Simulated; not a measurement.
**SiO2: melt and quench**

The task, for SiO2: make an amorphous cell by melting and quenching in short dynamics.

Method: DFT PBE, scalar-relativistic, plane waves, PAW.

1 further run of the same task is left out (set aside as unsound or not needed).

## Step 1: The system as given

The cell holds 24 atoms (O16Si8): a = 7.568 Å, b = 6.843 Å, c = 7.214 Å, α = 86.95°, β = 94.06°, γ = 88.64°.

It is the last frame of an earlier stage of the same melt, run at 3000 K.

The coordinates stand in the first input below.

## Step 2: Langevin stage at 1500 K

One k point, a Fermi-Dirac width of 0.129 eV and a fixed cell.

The input, input.yaml:

```yaml
crystal:
  lattice:
    - [7.562919, 0.088626, -0.262941]
    - [0.088626, 6.839925, 0.18844]
    - [-0.262941, 0.18844, 7.206582]
  atoms:
    - { symbol: Si, position: [0.9145407374, 0.0744093103, 0.6819319541] }
    - { symbol: Si, position: [0.7378978679, 0.0035766771, 0.0447489052] }
    - { symbol: Si, position: [0.0735726115, 0.0158538407, 0.3077662707] }
    - { symbol: Si, position: [0.2341251385, 0.7772355094, 0.9024357462] }
    - { symbol: Si, position: [0.3521914957, 0.3001292468, 0.3939517896] }
    - { symbol: Si, position: [0.4247388928, 0.8869524178, 0.5628499748] }
    - { symbol: Si, position: [0.1322351045, 0.4242158674, 0.723822956] }
    - { symbol: Si, position: [0.496867003, 0.6802432515, 0.2365779612] }
    - { symbol: O, position: [0.2263566454, 0.3911649783, 0.5484104987] }
    - { symbol: O, position: [0.6756136308, 0.7857442139, 0.1467001621] }
    - { symbol: O, position: [0.2389070193, 0.9282530882, 0.4426481073] }
    - { symbol: O, position: [0.0852155299, 0.9171184075, 0.7574537482] }
    - { symbol: O, position: [0.1310242069, 0.5533889451, 0.899714035] }
    - { symbol: O, position: [0.484726667, 0.4673089814, 0.2947665714] }
    - { symbol: O, position: [0.7664819869, 0.9472248513, 0.8206043076] }
    - { symbol: O, position: [0.3246365166, 0.7797926885, 0.1447813638] }
    - { symbol: O, position: [0.9244683372, 0.0679184001, 0.4771556103] }
    - { symbol: O, position: [0.9606545769, 0.2938684858, 0.7547027022] }
    - { symbol: O, position: [0.6042714489, 0.1594804202, 0.095796922] }
    - { symbol: O, position: [0.9688648518, 0.9771632431, 0.0910569609] }
    - { symbol: O, position: [0.2048724249, 0.2307873473, 0.2494287661] }
    - { symbol: O, position: [0.5681059521, 0.7666629953, 0.4575672054] }
    - { symbol: O, position: [0.4050705598, 0.8224415458, 0.7837704396] }
    - { symbol: O, position: [0.489436354, 0.139232635, 0.5343459258] }
  symmetry: { detect: false }
basis:
  ecutwfc: 420
kpoints:
  mp_grid: { grid: [1, 1, 1], shift: [0.0, 0.0, 0.0] }
hamiltonian:
  xc: pbe
scf:
  occupations: { method: fermi_dirac, width: 0.1293 }
  lower_state_search: "off"
  convergence: { dr2_threshold: 1.0e-06 }
output:
  forces: true
  stress: true
md:
  timestep: 2.0
  n_steps: 187
  ensemble: nvt_langevin
  friction: 0.03
  temperature: 1500.0
  initial_velocities: maxwell_boltzmann
  seed: 52159
```

Started as:

```console
$ dft run input.yaml --threads 2 --pin off --max-ram 5120MiB --backend cpu --events-out ev --progress --plain --runs-dir out
```

The log of the run, cut to the lines that bear on the results:

```text
Warning: scf.convergence.dr2_threshold = 1e-6 eV is looser than this run's default, which is 1e-7 eV or tighter. The error in the forces grows as the threshold's square root, so leave the key out unless less accurate forces are enough
Warning: output.stress: scf.convergence.dr2_threshold = 1e-6 eV is looser than the 2.4e-9 eV advised for a printed stress (1e-10 eV for each atom of the cell: 24). What an SCF threshold leaves in a stress goes as its square root, and in the free energy as the threshold itself, and one [...]
Warning: RAYON_NUM_THREADS=2 ignored (pool sized by the plan → 2); use --threads N
band count auto-derived: 89 (N_el = 128.0; filled up to band 64; 88 by the electrons, moments and atoms)
[...]
Pseudopotentials: kind: paw
Pseudopotential: Si, paw, valence charge 4, recommended cutoff 420 eV (normal), Si.paw
Pseudopotential: O, paw, valence charge 6, recommended cutoff 420 eV (normal), O.paw
Functional definition: PBE
[...]
Crystal: 24 atoms, lattice volume = 371.988 Å³
Basis set: ecut = 420 eV, 7255 PW (Γ), exchange–correlation on 108×96×100 points (8 copies of the dense FFT grid, shifted against one another)
Bands: 89, of which v1, the nominal top of the filled ones, is band 64 counted from 1 (63 counted from 0)
Symmetry: 1 space group operations
k-points: 1
[...]
SCF iter   1: F=—  HF=-14179.080453 eV  |F-HF|=—  |Δ(HF+E_count)|=         —  Δρ=7.52e-3  dr2=3.26e-1  ethr=1.77e-3  ⟨swp⟩=6.0  Hψ=433  notcnv=0  defer=11
[...]
md step     0: t =     0.00 fs  T =  1437.5 K  F+E_penalty+E_count = -14178.99290832 eV  E_kin = 4.459470 eV  P_inst = -0.3799 GPa  (8 SCF iters)
[...]
md step     4: t =     8.00 fs  T =  1832.7 K  F+E_penalty+E_count = -14179.96856916 eV  E_kin = 5.685565 eV  P_inst = 0.5879 GPa  (8 SCF iters)
[...]
md step     8: t =    16.00 fs  T =  1714.7 K  F+E_penalty+E_count = -14180.92820891 eV  E_kin = 5.319333 eV  P_inst = -0.7225 GPa  (7 SCF iters)
[...]
md step    12: t =    24.00 fs  T =  1377.4 K  F+E_penalty+E_count = -14180.05934849 eV  E_kin = 4.273128 eV  P_inst = -1.1112 GPa  (7 SCF iters)
[...]
md step    16: t =    32.00 fs  T =  2414.1 K  F+E_penalty+E_count = -14181.79438472 eV  E_kin = 7.488999 eV  P_inst = -1.1343 GPa  (7 SCF iters)
md step    17: t =    34.00 fs  T =  2252.1 K  F+E_penalty+E_count = -14181.33980932 eV  E_kin = 6.986666 eV  P_inst = 0.1078 GPa  (7 SCF iters)
```

## Step 3: The output, continued: Langevin dynamics at 1500 K from the last frame before

Output, continued, cut to the lines that bear on the results:

```text
md step    18: t =    36.00 fs  T =  1918.2 K  F+E_penalty+E_count = -14180.43003996 eV  E_kin = 5.950577 eV  P_inst = 1.7307 GPa  (6 SCF iters)
[...]
md step    43: t =    86.00 fs  T =  1534.6 K  F+E_penalty+E_count = -14180.95556400 eV  E_kin = 4.760643 eV  P_inst = 0.0513 GPa  (7 SCF iters)
[...]
md step    68: t =   136.00 fs  T =  1804.3 K  F+E_penalty+E_count = -14182.87749882 eV  E_kin = 5.597518 eV  P_inst = 4.2024 GPa  (6 SCF iters)
[...]
md step    93: t =   186.00 fs  T =  1120.8 K  F+E_penalty+E_count = -14182.29226299 eV  E_kin = 3.476994 eV  P_inst = -0.4272 GPa  (6 SCF iters)
[...]
md step   117: t =   234.00 fs  T =  1513.4 K  F+E_penalty+E_count = -14182.33935202 eV  E_kin = 4.694803 eV  P_inst = 2.2118 GPa  (7 SCF iters)
md step   118: t =   236.00 fs  T =  1571.8 K  F+E_penalty+E_count = -14182.44583113 eV  E_kin = 4.876148 eV  P_inst = 2.2797 GPa  (6 SCF iters)
```

## Step 4: More of the same log: Langevin dynamics at 1500 K from the last frame before

Output, continued, cut to the lines that bear on the results:

```text
md step   119: t =   238.00 fs  T =  1555.9 K  F+E_penalty+E_count = -14182.48617619 eV  E_kin = 4.826667 eV  P_inst = 2.5854 GPa  (6 SCF iters)
[...]
md step   136: t =   272.00 fs  T =  1804.3 K  F+E_penalty+E_count = -14182.81413126 eV  E_kin = 5.597352 eV  P_inst = 6.4844 GPa  (6 SCF iters)
[...]
md step   153: t =   306.00 fs  T =  1170.9 K  F+E_penalty+E_count = -14182.01304893 eV  E_kin = 3.632301 eV  P_inst = -2.2662 GPa  (7 SCF iters)
[...]
md step   170: t =   340.00 fs  T =  1226.8 K  F+E_penalty+E_count = -14182.86546725 eV  E_kin = 3.805820 eV  P_inst = 3.3291 GPa  (8 SCF iters)
[...]
md step   186: t =   372.00 fs  T =  1061.6 K  F+E_penalty+E_count = -14180.75602543 eV  E_kin = 3.293335 eV  P_inst = 3.6790 GPa  (6 SCF iters)
[...]
md step   187: t =   374.00 fs  T =  1151.1 K  F+E_penalty+E_count = -14180.62780568 eV  E_kin = 3.570912 eV  P_inst = 4.5182 GPa  (8 SCF iters)
SCF converged after 8 iterations
Free energy (F): -14180.627806 eV
[...]
E sigma→0 (E₀):  -14180.616436 eV
Entropy (-TS):   -0.022739 eV (-0.947 meV/atom)
Fermi energy:    3.971517 eV
[...]
--- Forces (eV/Å), atoms counted from 1 ---
  atom   1  Si    -9.21998636     2.80221838    -3.81425874
  atom   2  Si     0.04699458    -0.50420989    -0.43168028
  atom   3  Si     0.40827200    -1.37097327     3.19299753
  atom   4  Si     2.90760835    -1.21537178     2.76273623
  atom   5  Si     4.08096513    -0.29993422     2.53668055
  atom   6  Si     0.15692306    -0.20032848    -2.46379984
  atom   7  Si    -2.71233461    -2.13150044     0.38155946
  atom   8  Si     1.85875691     0.21196940    -0.68503011
[...]
--- Stress (GPa, compression-positive) ---
        3.337193      -2.132915       1.513021
       -2.132915       5.193303       1.469474
        1.513028       1.469479       1.948077
  P = ⅓ Tr σ = 3.4929 GPa (34.929 kbar)
--- MD trajectory: 187 steps, t = 0.0 → 374.0 fs ---
  final state: T = 1151.1 K   F+E_penalty+E_count = -14180.62780568 eV   E_kin = 3.570912 eV
```

It took 3.7 min on 2 threads of Arm Neoverse V2, shared host; peak memory 0.42 GiB.

## Step 5: What the atoms did

The trajectory, every 14 steps (energies from step 0); msd is the mean square displacement from the start, the centre of mass held:

| time (fs) | T (K) | potential energy change (meV/atom) | pressure (GPa) | msd O (Å²) | msd Si (Å²) |
| --- | --- | --- | --- | --- | --- |
| 0.0 | 1438 | 0.0 | -0.4 | 0.000 | 0.000 |
| 28.0 | 1889 | -82.6 | -1.8 | 0.075 | 0.063 |
| 56.0 | 1952 | -127.0 | 0.8 | 0.168 | 0.099 |
| 84.0 | 1680 | -90.2 | 0.1 | 0.256 | 0.090 |
| 112.0 | 1617 | -110.6 | 0.1 | 0.278 | 0.151 |
| 140.0 | 1918 | -178.4 | 5.5 | 0.326 | 0.172 |
| 168.0 | 1239 | -137.7 | 1.2 | 0.399 | 0.214 |
| 196.0 | 1248 | -133.3 | 1.3 | 0.505 | 0.219 |
| 224.0 | 1582 | -142.5 | 3.8 | 0.553 | 0.233 |
| 252.0 | 1852 | -197.2 | 0.9 | 0.662 | 0.242 |
| 280.0 | 1530 | -173.7 | 6.3 | 0.637 | 0.305 |
| 308.0 | 1207 | -136.0 | -2.5 | 0.599 | 0.297 |
| 336.0 | 1298 | -169.8 | 1.6 | 0.494 | 0.260 |
| 364.0 | 1657 | -134.6 | 2.0 | 0.523 | 0.273 |
| 374.0 | 1151 | -68.1 | 4.5 | 0.503 | 0.260 |

time (fs), T (K) and a bar:
```
      0.0       1438 ########
     16.0       1715 ##############
     32.0       2414 ##############################
     48.0       1522 ##########
     66.0       1561 ###########
     82.0       1743 ###############
     98.0       1587 ###########
    114.0       1681 #############
    130.0       1318 #####
    146.0       1965 ####################
    162.0       1758 ###############
    178.0       1108 
    196.0       1248 ####
    212.0       1391 #######
    228.0       1655 #############
    244.0       1301 #####
    260.0       1692 ##############
    276.0       2055 ######################
    292.0       1321 #####
    308.0       1207 ###
    326.0       1092 
    342.0       1495 #########
    358.0       1267 ####
    374.0       1151 #
```

Bonds that form or break, judged by distance (formed within 1.15 times the sum of covalent radii and held on average over 12 fs, broken when stretched by half; pairs already stretched at the start don't count as bonds):

| time (fs) | bond | event |
| --- | --- | --- |
| 124.0 | Si8–O19 | forms |
| 138.0 | Si2–Si8 | forms |
| 374.0 | Si8–O19 | breaks |

Pair distribution over the second half of the run:

| r (Å) | g O–O | g Si–O | g Si–Si |
| --- | --- | --- | --- |
| 0.68 | 0.00 | 0.00 | 0.00 |
| 0.84 | 0.00 | 0.00 | 0.00 |
| 1.00 | 0.00 | 0.00 | 0.00 |
| 1.16 | 0.00 | 0.00 | 0.00 |
| 1.32 | 0.00 | 0.01 | 0.00 |
| 1.48 | 0.00 | 2.63 | 0.00 |
| 1.64 | 0.00 | 10.78 | 0.00 |
| 1.80 | 0.00 | 2.95 | 0.00 |
| 1.96 | 0.00 | 0.26 | 0.00 |
| 2.12 | 0.01 | 0.06 | 0.00 |
| 2.28 | 0.40 | 0.04 | 0.03 |
| 2.44 | 1.84 | 0.04 | 0.28 |
| 2.60 | 3.27 | 0.04 | 0.63 |
| 2.76 | 3.02 | 0.07 | 1.39 |
| 2.92 | 1.61 | 0.40 | 3.76 |
| 3.08 | 0.85 | 0.55 | 3.20 |
| 3.24 | 0.81 | 0.76 | 1.63 |

First peaks of g(r) (not always the tallest), and, where a minimum follows, the mean number of second-named atoms round a first-named one up to the next minimum:

| pair | peak (Å) | height | minimum (Å) | neighbours |
| --- | --- | --- | --- | --- |
| O–O | 2.68 | 3.3 | - | - |
| Si–O | 1.64 | 10.8 | 2.36 | 4.0 |
| Si–Si | 3.00 | 4.0 | - | - |

## Step 6: Frames from the trajectory

Positions (Å) and forces (eV/Å):

```xyz
24
Lattice="7.563 0.089 -0.263 0.089 6.840 0.188 -0.263 0.188 7.207" Properties=species:S:1:pos:R:3:forces:R:3 pbc="T T T" time_fs=94.0 T=1553 dE=-2.3874
Si    6.938    0.773    4.972    4.831    3.113   -3.332
Si    5.663   -0.158    0.161   -2.026   -4.371    1.236
Si    0.516    0.205    2.354    4.062    1.183   -3.059
Si    1.841    5.792    6.467    0.941    1.271   -0.152
Si    2.617    2.449    2.673   -5.019   -3.829    0.674
Si    3.300    6.622    4.008   -1.573   -4.592   -1.299
Si    0.477    3.293    5.144    3.447   -0.243   -1.478
Si    3.701    5.210    1.632    3.073   -0.194   -2.675
O     1.584    2.752    4.060   -2.066    2.176    1.405
O     4.956    4.950    0.455    0.446    1.406    1.652
O     1.801    6.078    3.186    1.126    0.380    1.604
O     0.899    7.109    6.064    1.270   -0.666    0.142
O     0.964    4.372    6.191   -0.034    0.786   -0.180
O     3.086    3.608    1.822    2.163    2.515   -0.197
O     5.982    6.995    6.008   -4.519   -1.796    0.774
O     2.317    5.712    0.886   -0.067   -0.230   -2.458
O     7.230    0.459    3.380   -3.679    1.490    3.305
O     6.732    2.585    5.227    0.096   -2.458   -0.686
O     4.373    0.459    0.727   -0.584    2.331    0.362
O     7.249    6.670    1.013    0.441    0.182    1.381
O     1.488    1.556    1.764   -1.051   -0.524    1.232
O     4.400    5.809    3.019   -1.483   -0.335    1.255
O     3.280    5.780    5.483   -2.229    1.607   -0.465
O     3.345    1.323    3.556    2.433    0.798    0.960
24
Lattice="7.563 0.089 -0.263 0.089 6.840 0.188 -0.263 0.188 7.207" Properties=species:S:1:pos:R:3:forces:R:3 pbc="T T T" time_fs=188.0 T=1027 dE=-2.9888
Si    6.868    1.055    5.181    3.273   -0.337    0.232
Si    5.747   -0.373    0.287   -1.536    0.458    4.349
Si    0.553    0.768    2.515   -3.138   -1.351   -1.471
Si    2.082    6.128    6.327    1.373    1.016    0.588
Si    2.616    2.478    2.826   -0.644    3.996    1.571
Si    3.392    6.557    3.779   -0.706    1.897   -1.596
Si    0.801    3.503    5.549   -0.051   -0.401   -1.526
Si    4.040    5.014    1.580    1.428    1.292   -3.338
O     1.837    3.146    4.421    0.123   -1.101   -1.088
O     5.460    4.777    0.738    1.788    1.584   -0.014
O     1.839    6.600    3.067    0.869   -1.252    0.729
O     1.123    7.493    6.240   -1.019   -0.434   -0.611
O     0.996    5.053    5.803   -2.410   -1.817    0.152
O     3.419    3.748    2.317   -1.357   -3.581    0.138
O     5.768    7.122    6.205    2.398    1.358   -5.247
O     2.964    5.135    0.376   -2.540    0.223   -0.297
O     6.915    0.761    3.483    0.796    1.351    2.336
O     7.013    2.747    5.677    0.668   -0.322   -1.100
O     4.301    0.265    0.698    1.118   -0.751    0.506
O     7.288    7.274    1.126   -0.774   -1.464    0.471
O     1.268    2.175    1.991   -0.416   -0.622    0.559
O     4.433    5.601    3.003    0.237    2.608    2.846
O     3.390    6.059    5.287   -1.386    0.536    0.702
O     3.522    1.398    3.454    1.904   -2.888    1.106
24
Lattice="7.563 0.089 -0.263 0.089 6.840 0.188 -0.263 0.188 7.207" Properties=species:S:1:pos:R:3:forces:R:3 pbc="T T T" time_fs=280.0 T=1530 dE=-4.1689
Si    7.210    1.199    5.515   -0.358    0.454    0.213
Si    5.632   -0.270    0.588    1.577   -1.613   -0.571
Si    0.318    0.633    2.929   -1.375   -1.083    0.250
Si    1.888    6.078    6.639   -0.472    1.717    0.144
Si    2.637    2.484    3.073   -0.882   -0.875   -0.626
Si    3.022    6.466    3.980    0.650   -1.288    0.862
Si    0.554    3.877    5.090   -0.818   -6.756   -1.370
Si    3.842    4.924    1.606    0.167    1.946   -1.872
O     1.756    3.111    4.419    1.329    0.981   -1.770
O     5.252    4.879    0.755    1.849   -0.389   -0.504
O     1.417    6.315    3.649    0.434   -1.506    0.056
O     1.182    7.568    6.651   -0.695   -0.502   -0.554
O     0.853    4.996    5.962   -0.445    4.828    2.938
O     3.446    3.368    1.953   -0.614   -2.764    2.316
O     6.174    7.278    6.547   -1.586   -0.291    0.481
O     2.361    5.129    0.787    1.093    0.183    1.420
O     6.841    1.087    3.915    1.365   -0.706   -0.422
O     7.186    2.852    5.554   -0.333    1.775    0.083
O     4.192    0.014    1.124   -1.516    2.593   -0.590
O     7.058    6.879    1.746   -1.267   -0.363   -0.783
O     1.352    1.711    2.396   -0.521    1.843   -1.517
O     4.012    5.472    3.114   -1.512    0.424    3.882
O     3.075    6.245    5.623    1.872   -1.350   -1.277
O     3.239    1.174    3.839    2.056    2.745   -0.793
24
Lattice="7.563 0.089 -0.263 0.089 6.840 0.188 -0.263 0.188 7.207" Properties=species:S:1:pos:R:3:forces:R:3 pbc="T T T" time_fs=374.0 T=1151 dE=-1.6349
Si    7.159    1.227    5.569   -9.220    2.802   -3.814
Si    5.717   -0.122    0.618    0.047   -0.504   -0.432
Si    0.236    0.713    2.747    0.408   -1.371    3.193
Si    1.786    6.204    6.413    2.908   -1.215    2.763
Si    2.330    2.644    3.118    4.081   -0.300    2.537
Si    2.934    6.830    3.987    0.157   -0.200   -2.464
Si    0.509    3.790    5.495   -2.712   -2.131    0.382
Si    3.800    5.052    1.749    1.859    0.212   -0.685
O     1.527    3.291    4.512    3.074   -0.629   -3.270
O     5.330    5.085    0.885   -1.251   -0.193    0.935
O     1.325    6.387    3.646    1.561    1.661   -0.420
O     1.117    7.742    6.393    5.668   -2.704    1.665
O     0.412    5.152    6.141    1.872    4.331    1.553
O     3.073    3.506    2.003    1.687    1.087    1.352
O     5.918    7.780    6.664    1.478   -1.553   -2.855
O     2.551    5.436    0.817   -2.379    2.458   -4.841
O     6.855    1.035    3.830    0.495    0.646    1.399
O     6.886    2.936    5.650    0.899   -0.416   -0.012
O     4.604    0.694    1.212   -2.774    1.444    1.537
O     7.329    6.938    1.414   -0.297   -1.281   -0.485
O     1.247    1.920    2.261   -2.307   -1.103   -0.530
O     3.884    5.832    3.185    0.739   -1.761   -1.981
O     3.107    6.090    5.337   -2.561   -1.650    6.920
O     3.467    1.480    4.038   -3.432    2.370   -2.446
```

## Step 7: The stages side by side

Means over the second half of each stage, earlier sessions' stages included (the first, hottest stages at a lower cutoff are left out); the pressure holds its kinetic part:

| thermostat (K) | duration (fs) | mean T (K) | mean P (GPa) | mean potential energy over the last stage (meV/atom) | largest msd at the end (Å²) | wall time |
| --- | --- | --- | --- | --- | --- | --- |
| 4000 | 468 | 4182 | 0.2 | 520 | 2.45 | 5.6 min |
| 3000 | 336 | 2950 | 5.2 | 230 | 0.40 | 3.8 min |
| 1500 | 374 | 1436 | 2.0 | 0 | 0.50 | 3.7 min |

## Step 8: Outcome

| quantity | value |
| --- | --- |
| 1500 K: length | 187 steps of 2 fs |
| 1500 K: temperature, first and last step | 1438 and 1151 K |
| 1500 K: temperature, second half | mean 1436 K, from 1010 to 2055 K |

**Reading.** Against a set 1500 K the second half averages 1436 K with a spread of 243 K (in equilibrium 24 atoms would scatter by about 250 K, over a far longer run). The set temperature drops by 2500 K in 710 fs, about 4×10^15 K/s: far faster than any laboratory quench, and in so small a cell the end may be disordered or ordered by chance. A run of 374 fs with 24 atoms shows the motion but fixes no equilibrium value.
